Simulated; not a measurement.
Space group Pm-3m (No. 221). a = 3.895 Å, b = 3.895 Å, c = 3.895 Å, α = 90.00°, β = 90.00°, γ = 90.00°
| atom | site | symmetry | x | y | z |
| --- | --- | --- | --- | --- | --- |
| Hf | 1a | m-3m | 0.0000 | 0.0000 | 0.0000 |
| Rh | 3c | 4/mm.m | 0.0000 | 0.5000 | 0.5000 |

Equation of state of this HfRh₃ structure (not necessarily the ground state), with shape and atoms relaxed at each volume where symmetry leaves them free. It has no gap at any of these volumes. All numbers below come from DFT PBEsol, scalar-relativistic, plane waves, PAW.

Cutoff 420 eV; k points 12×12×12 on the computed 4-atom cell (Γ-centred); Gaussian smearing, width 0.10 eV; no spin polarisation.

```
V (Å³/atom) E − E(largest V) (meV/atom) P (GPa)
     13.883                         8.94    17.60
     14.326                       -26.02     8.05
     14.769                       -36.71     0.00
     15.212                       -26.96    -6.77
     15.655                         0.00   -12.48
```

Problem. Fit a third-order Birch–Murnaghan equation to E(V).

Solution. V0 = 14.77 Å³/atom, B0 = 246 GPa, B0' = 4.7.

Spin-orbit coupling is left out, which matters for the bands of heavy elements.

Wall time of the runs with 4 atoms in the input, where recorded: PBEsol single point (4 runs), 9.2 to 11 s each; PBEsol cell relaxation, 58 s. They ran on one thread of Arm Neoverse V2. Each time covers all that its run computed. The hosts were shared with other jobs. The program was a development build.
